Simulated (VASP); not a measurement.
# TiS2: core levels with r2SCAN+rVV10

Crystal: TiS2.

```
Ti S
1.0
     3.45708    0.01792    0.00389
    -1.71302    2.97249    0.02900
     0.00649    0.05963    5.57142
Ti S
1 2
Cartesian
  0.0000 0.0000 0.0000
  1.7386 1.0475 4.1908
  0.0120 2.0025 1.4135
```

The cell isn't the ideal one: cell strained at random at fixed volume.

- Program: VASP 6.6.1
- Task: core levels
- Functional: r2SCAN
- Dispersion: rVV10
- Potentials or basis: VASP PAW PBE potentials, release 64 (Ti_sv, S)
- Cutoff: 520 eV
- k mesh: 9 × 9 × 5
- Occupations: fermi-dirac, width 0.1 eV
- Spin: no spin polarisation
- Further INCAR settings: ALGO = Normal; EDIFF = 1e-06

The pressure is -1.1 GPa, the largest force is 0.195 eV/Å and the band gap on the k mesh is none (metal or under the smearing width).

Forces on the atoms (eV/Å):
```
Ti   0.000  0.000  0.000
S   -0.004  0.182  0.068
S    0.004 -0.182 -0.068
```

Stress tensor (GPa, compression positive):
```
-1.80 -0.64  0.03
-0.64 -2.09 -1.67
 0.03 -1.67  0.58
```

Levels at points of the mesh, in eV from the Fermi level:
| k point | band 9 | band 10 | band 11 | band 12 | band 13 | band 14 | band 15 | band 16 |
| --- | --- | --- | --- | --- | --- | --- | --- | --- |
| (0.00, 0.00, 0.00) | -3.15 | -0.22 | -0.14 | 0.02 | 0.49 | 0.56 | 1.13 | 3.45 |

Core levels (eV, on the scale of the bands):
```tsv
atom	levels
1 Ti	1s -4904.6, 2s -541.8, 2p -449.7
2 S	1s -2424.9, 2s -209.1, 2p -153.7
3 S	1s -2424.9, 2s -209.1, 2p -153.7
```

It took 9.6 min on 1 thread of AMD EPYC 9R45 (Zen 5), on a shared host, peak memory 0.41 GiB.

Caveat: the PAW data sets were made with another functional, which shifts forces and pressure a little; pairwise dispersion overbinds metals, which lowers pressure and volume.
